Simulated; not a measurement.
Single points with r2SCAN, PAW, spin-restricted, at the geometries given.

Problem. Rank them by pressure, from most stretched to most compressed.
A.
SnTe (500 eV, 6×6×6 mesh on the cell that ran, as a rule the primitive one, fermi-dirac 0.0112 eV)
Space group Cmcm (No. 63). a = 4.493 Å, b = 12.203 Å, c = 4.502 Å, α = 90.00°, β = 90.00°, γ = 90.00°
| atom | site | symmetry | x | y | z |
| --- | --- | --- | --- | --- | --- |
| Sn | 4c | m2m | 0.0000 | 0.1200 | 0.7500 |
| Te | 4c | m2m | 0.0000 | 0.3560 | 0.7500 |
B.
Sb2Os (500 eV, 6×5×10 mesh on the cell that ran, as a rule the primitive one, fermi-dirac 0.1 eV)
```
Os Sb
1.0
     5.93131    0.00000    0.00000
     0.00000    6.67628    0.00000
     0.00000    0.00000    3.20561
Os Sb
2 4
Direct
  0.00000 0.00000 0.00000
  0.50000 0.50000 0.50000
  0.18480 0.35960 0.00000
  0.81520 0.64040 0.00000
  0.68480 0.14040 0.50000
  0.31520 0.85960 0.50000
```
C.
YPt3 (500 eV, 8×8×8 mesh on the cell that ran, as a rule the primitive one, fermi-dirac 0.1 eV)
Space group Pm-3m (No. 221). a = 4.215 Å, b = 4.215 Å, c = 4.215 Å, α = 90.00°, β = 90.00°, γ = 90.00°
```tsv
atom	site	symmetry	x	y	z
Y	1a	m-3m	0.0000	0.0000	0.0000
Pt	3c	4/mm.m	0.0000	0.5000	0.5000
```

Solution. C (-12.6 GPa), A (1.6 GPa), B (4.1 GPa).

Origins: Sb2Os, a database entry at a rescaled volume; YPt3, a known structure type with other elements, at an estimated volume; SnTe, a known structure type with other elements, at an estimated volume.

Cost: 3 timed runs behind this (inputs of 4 to 6 atoms) took 44 s to 2 min of wall time each, on one thread (processor not recorded). The program was a development build.
